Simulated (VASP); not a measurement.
A run of VASP 6.6.1 is set up as follows.

POSCAR

```
GaP
1.0
    3.8003599716      0.0000000000     -0.0000000000
   -1.9001799858      3.2912082789      0.0000000000
    0.0000000000     -0.0000000000      6.2657588898
  Ga              P
     2     2
Direct
     0.6666666699999979    0.3333333300000021    0.5000680208681948
     0.3333333300000021    0.6666666699999979    0.0000680208681948
     0.6666666699999979    0.3333333300000021    0.8739319791318004
     0.3333333300000021    0.6666666699999979    0.3739319791318003
```

The input INCAR.step1:

```
SYSTEM = GaP
  PREC = Accurate
  ENCUT = 600
  EDIFF = 1E-8
  ISMEAR = 0
  SIGMA = 0.03
  LREAL = .False.
  LASPH = .True.
  NELM = 80
  ALGO = Normal
  ISIF = 3
  LWAVE = .False.
  LCHARG = .False.
  KPAR = 2
  IBRION = 2
  NSW = 40
  EDIFFG = -0.002
```

File INCAR.step2:

```
SYSTEM = GaP
  PREC = Accurate
  ENCUT = 600
  EDIFF = 1E-8
  ISMEAR = 0
  SIGMA = 0.03
  LREAL = .False.
  LASPH = .True.
  NELM = 80
  ALGO = Normal
  ISIF = 2
  LWAVE = .False.
  LCHARG = .False.
  KPAR = 2
  IBRION = 6
  NFREE = 2
  POTIM = 0.015
  NSW = 1
```

Contents of KPOINTS:

```
regular mesh
0
Gamma
  9 9 4
  0 0 0
```

Potentials or basis: VASP PAW LDA potentials, release 64 (Ga_d, P).

The run is started by

```sh
$ cat potpaw_LDA.64/Ga_d/POTCAR potpaw_LDA.64/P/POTCAR > POTCAR
$ cp INCAR.step1 INCAR
$ mpirun -np 2 vasp_std > vasp.out
$ cp CONTCAR POSCAR
$ cp INCAR.step2 INCAR
$ mpirun -np 2 vasp_std > vasp.out
```

(1) Predict the highest phonon frequency at Γ, LO-TO splitting left out.

Answers

(1) 374 cm⁻¹.

Run time: the LDA phonon run behind this needed 12 min of wall time on 2 MPI ranks of Intel Xeon Platinum 8259CL (Skylake/Cascade Lake). The host was shared with other jobs.
